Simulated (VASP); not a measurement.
Crystal: YCu.

```
CELL_PARAMETERS angstrom
3.45812 0.00000 0.00000
0.00000 3.45812 0.00000
0.00000 0.00000 3.45812
ATOMIC_POSITIONS crystal
Y 0.00000 0.00000 0.00000
Cu 0.50000 0.50000 0.50000
```

The cell comes from a database or a generator and needn't be the stable form of this composition.

| Property | Result |
| --- | --- |
| Program | VASP 6.6.1 |
| Task | relaxation of cell and atoms |
| Functional | PBEsol |
| Dispersion | D3 |
| Potentials or basis | VASP PAW PBE potentials, release 64 (Y_sv, Cu) |
| Cutoff | 600 eV |
| k mesh | 8 × 8 × 8 |
| Occupations | fermi-dirac, width 0.05 eV |
| Spin | no spin polarisation |

At the start: pressure -4.4 GPa; volume 20.68 Å³/atom.

Problem. How do energy, volume and symmetry change on relaxing?

Solution. Over 3 steps the energy falls by 16.1 meV/atom and the volume is 19.52 Å³/atom (-5.6 %); space group Pm-3m (No. 221, to 0.05 Å).

The path:
| step | energy change (eV) | largest force (eV/Å) | pressure (GPa) | volume (Å³) |
| --- | --- | --- | --- | --- |
| 1 | 0.0000 | 0.0000 | -4.38 | 41.35 |
| 2 | -0.0260 | 0.0000 | 1.90 | 38.06 |
| 3 | -0.0321 | 0.0000 | -0.05 | 39.04 |

Final structure:
```xyz
2
Lattice="3.3923 0.0000 0.0000 0.0000 3.3923 0.0000 0.0000 0.0000 3.3923" Properties=species:S:1:pos:R:3 pbc="T T T"
Y     0.0000    0.0000    0.0000
Cu    1.6962    1.6962    1.6962
```

Caveat: the PAW data sets were made with another functional, which shifts forces and pressure a little; pairwise dispersion overbinds metals, which lowers pressure and volume.

The PBEsol+D3 cell relaxation behind this (2 atoms in its input) took 93 s (wall time) on one MPI rank of Intel Xeon Platinum 8488C (Sapphire Rapids). Launch command: `mpirun -np 1 vasp_std > vasp.out`. The host was shared, so the time is rough.
